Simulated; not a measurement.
**Charge transition levels of the H interstitial in Ga2AsP, term by term**

Method: DFT PBE, scalar-relativistic, plane waves, PAW. Settings: 420 eV cutoff, 2×2×2 k-mesh, shifted by half a step, Gaussian smearing of 0.01 eV, collinear spin in charge 0 alone.

Host crystal, relaxed:

```cif
data_structure
_symmetry_space_group_name_H-M 'P 1'
_symmetry_Int_Tables_number 1
_cell_length_a 6.8917
_cell_length_b 6.8917
_cell_length_c 6.8917
_cell_angle_alpha 33.535
_cell_angle_beta 33.535
_cell_angle_gamma 33.535
_cell_volume 88.98
loop_
_atom_site_label
_atom_site_type_symbol
_atom_site_fract_x
_atom_site_fract_y
_atom_site_fract_z
_atom_site_occupancy
Ga1 Ga 0.99746 0.99746 0.99746 1
Ga2 Ga 0.50264 0.50264 0.50264 1
P1 P 0.62505 0.62505 0.62505 1
As1 As 0.12485 0.12485 0.12485 1
```

The H interstitial was set at (0.357, 0.393, 0.393) of the host cell, in a supercell of 28 sites (623 Å³), relaxed at fixed cell in each charge q, from a start with the atoms near it displaced at random. In charges +1, 0, -1 some atom moved by up to 2.3 Å, so the relaxed defect can differ in kind from the start: near the site, 1 Ga at 2.37 Å, 2 Ga at 2.46 Å, 1 Ga at 2.57 Å, 2 As at 2.71 Å, 1 As at 2.81 Å, 1 P at 2.81 Å became 1 As at 1.55 Å, 1 Ga at 1.85 Å (charge +1); 1 Ga at 1.87 Å, 1 As at 2.30 Å, 1 Ga at 2.40 Å, 2 P at 2.78 Å, 2 Ga at 2.83 Å (charge 0); 1 Ga at 1.68 Å (charge -1). The host's Kohn–Sham gap is 0.73 eV and its static dielectric constant 14.6 (mean). For each charge: the supercell's free energy over the neutral one with q electrons exchanged at the valence band top, F(q) − F(0) + qE_v; the image-charge term; and the term that aligns the potential far from the defect with the host's.

```tsv
q	F(q) − F(0) + qE_v (eV)	image charge (eV)	alignment (eV)
+1	-1.360	0.165	0.015
0	0.000	0.000	0.000
-1	-0.106	0.165	-0.042
```

Task: Add the terms and find the levels between neighbouring charges, ε(q/q′) = [A(q′) − A(q)]/(q − q′), with and without the two corrections.

Result: A(q): -1.179 eV for +1, 0.000 eV for 0, 0.017 eV for -1.
| level | corrected (eV over E_v) | uncorrected (eV) |
| --- | --- | --- |
| (+1/0) | 1.18 | 1.36 |
| (0/-1) | 0.02 | -0.11 |

As a check, a point charge in a simple cubic cell of this volume has q²αe²/(2εL) = 0.163 q² eV (e² = 14.40 eV Å, α = 2.837, L = 8.54 Å); the shape of the real cell can change it somewhat. The term grows as q², so it pushes donor levels down and acceptor levels up. The program doubts the alignment for q = -1, so levels beside it are uncertain by about that term.

Task: Which of these charges is lowest with the Fermi level at the valence band top, at mid-gap and at the conduction band bottom?

Result: The line A(q) + qE_F that lies lowest gives the charge: +1 at E_F = 0.00 eV, +1 at E_F = 0.36 eV, -1 at E_F = 0.73 eV. The level (+1/0) lies above (0/-1), so charge 0 is never the lowest: a negative-U pattern, with a direct (+1/-1) level at 0.60 eV. (+1/0) falls outside this Kohn–Sham gap, so the change of charge isn't reached within it; the real gap is usually wider and may hold a localised level, while a level that comes from a carrier in the host's bands only marks the band edge and moves with it. Charges beyond those computed could lie lower near the band edges.

Task: The neutral defect forms at 2.11 eV with atoms taken from and returned to the elements. What are the formation energies at those three Fermi levels, and what share of sites would hold the defect at 1200 K with E_F at mid-gap, if the host still stood at that temperature?

Result: E_f = E_f(0) + A(q) + qE_F = 0.93, 1.30, 1.40 eV. In the dilute limit the share is exp(−E_f/k_BT) = exp(−1.296/0.1034) = 3.6×10⁻⁶, leaving out degeneracy and vibrational entropy. This is the H-rich limit; a poorer supply of H, or a competing compound of it, raises E_f. The small cell and the narrow Kohn–Sham gap leave errors of tenths of an eV or more, which change the share by orders of magnitude.

Time and hardware: 8 of the runs behind this (inputs of 2 to 29 atoms) took 4.1 s to 3.8 min of wall time each (median 24 s), on 1 to 4 threads of Arm Neoverse V2 or Intel Xeon 6975P-C (Granite Rapids), where recorded. Among them: PBE single point (28 atoms), 20 s on 4 threads; PBE relaxation (3 runs, 29 atoms), 94 s to 3.8 min each on 4 threads. Launch command of the longest: `dft run input.yaml --threads 4 --pin off --max-ram 10240MiB --backend cpu --events-out ev --progress --plain --runs-dir out`. Each time covers all that its run computed. Some machines were shared, and the program was a development build.
